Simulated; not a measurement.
# CsI: a relaxation

The task is a relaxation on CsI. The structure is shown as the input types it.

Computed with an electronic-structure code (DFT, r2SCAN, all-electron LAPW, scalar-relativistic, unless a step's input says otherwise).

**1. The starting structure**

The structure is cubic, space group Pm-3m (No. 221). The conventional cell has a = 4.627 Å, b = 4.627 Å, c = 4.627 Å, α = 90.00°, β = 90.00°, γ = 90.00°. Cs (site symmetry m-3m) is surrounded by 8 I at 4.01 Å. I (site symmetry m-3m) is surrounded by 8 Cs at 4.01 Å.

Coordinates:

```
Cs I
1.0
     4.62680    0.00000    0.00000
     0.00000    4.62680    0.00000
     0.00000    0.00000    4.62680
Cs I
1 1
Direct
  0.00000 0.00000 0.00000
  0.50000 0.50000 0.50000
```

**2. Input and run**

Input file input.yaml:

```yaml
crystal:
  lattice:
    - [4.6267950494, 0.0, 0.0]
    - [0.0, 4.6267950494, 0.0]
    - [0.0, 0.0, 4.6267950494]
  atoms:
    - { symbol: Cs, position: [0.0, 0.0, 0.0] }
    - { symbol: I, position: [0.5, 0.5, 0.5] }
kpoints:
  mp_grid: { grid: [6, 6, 6] }
scf:
  occupations: { method: methfessel_paxton, width: 2.0 }
  max_iter: 75
hamiltonian:
  xc: r2scan
  pseudopotentials: { kind: all_electron, lapw: { basis_error: 0.001 } }
output:
  forces: true
  stress: true
relax:
  f_tol: 0.005
  max_steps: 80
  cell: {}
```

Command:

```sh
$ dft run input.yaml --threads 1 --pin off --max-ram 2048MiB --backend cpu --events-out ev --progress --plain --runs-dir out
```

**Question.** How will this run end, and is anything wrong with its input?

The program finished normally. That alone doesn't make the input a sound one.

In the input, scf.occupations.method is methfessel_paxton; scf.occupations.width is 2.0. Occupations are smeared over electronvolts, wider than many features of the bands.

The test: set scf.occupations.method to fermi_dirac and scf.occupations.width to 0.02.

Of two timed runs behind this (inputs of 2 atoms), the shorter took 18 s of wall time and the longer 20 s, on one thread of AMD EPYC 7R43 (Zen 3). The hosts were shared, and the program was a development build.
